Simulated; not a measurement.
Runs of the program on NbRu. It takes space group Pm-3m (No. 221, cubic). The conventional cell has a = 3.184 Å, b = 3.184 Å, c = 3.184 Å, α = 90.00°, β = 90.00°, γ = 90.00°. Ru (site symmetry m-3m) is surrounded by 8 Nb at 2.76 Å. Around Nb (site symmetry m-3m) lie 8 Ru at 2.76 Å.

```csv
task,level,cell,k mesh,smearing,atoms under strain,gap on the mesh (eV),pressure (GPa),relaxed volume (Å³/atom)
phonons,LDA,as given,6 × 6 × 6,fermi-dirac 0.05 eV,-,none,-,-
relaxation of cell and atoms,revPBE+D3(BJ),relaxed,8 × 8 × 8,fermi-dirac 0.05 eV,-,none,0.0,15.27
single point,PBE,as given,8 × 8 × 8,gaussian 0.027 eV,-,none,-2.2,-
relaxation of cell and atoms,BLYP+D3(BJ),relaxed,8 × 8 × 8,fermi-dirac 0.05 eV,-,none,0.0,15.49
elastic constants,LDA,as given,6 × 6 × 6,fermi-dirac 0.05 eV,clamped,none,(a),-
phonons,PBE,as given,6 × 6 × 6,fermi-dirac 0.05 eV,-,none,-,-
single point,PBE,as given,8 × 8 × 8,gaussian 0.028 eV,-,none,-2.2,-
relaxation of cell and atoms,BLYP+D4,relaxed,8 × 8 × 8,fermi-dirac 0.05 eV,-,none,0.0,16.09
```

Alike in all rows: potentials or basis built-in PAW; no spin polarisation; cutoff (eV) 420.

Problem. Fill in the values left out.

Solution. (a) -13.9.

Caveats: the PAW data sets come from PBE, with cores solved anew for the run's functional, which leaves a small shift of forces and pressure (some runs); the plane-wave basis is chosen anew once the cell has moved, so the energies of steps on either side of that aren't comparable (some runs); pairwise dispersion overbinds metals, which lowers pressure and volume (some runs); the cell is more than 3 GPa from zero pressure, which shifts response properties (some runs); the elastic tensor has a negative eigenvalue, so either the cell is unstable as it stands or the mesh is too thin (some runs).

A k mesh can miss the band edges, and the runs leave out spin-orbit coupling on Nb, Ru.

A gap of «none» marks a metal or a gap under the smearing width.

Wall times: PBE single point (2 runs, 2 atoms), 0.77 to 1 s each; BLYP+D3(BJ) cell relaxation (2 atoms), 4 s; revPBE+D3(BJ) cell relaxation (2 atoms), 4 s; BLYP+D4 cell relaxation (2 atoms), 4.1 s; LDA phonon run, 4.1 s; PBE phonon run, 4.1 s; LDA elastic-constant run (2 atoms), 4.2 s. They ran on 2 threads of Arm Neoverse V1 or Arm Neoverse V2. Launch command: `dft run input.yaml --threads 2 --pin off --max-ram 5632MiB --backend cpu --events-out ev --progress --plain --runs-dir out`. Each time covers all that its run computed. The hosts were shared, so the times are rough. The program was a development build.
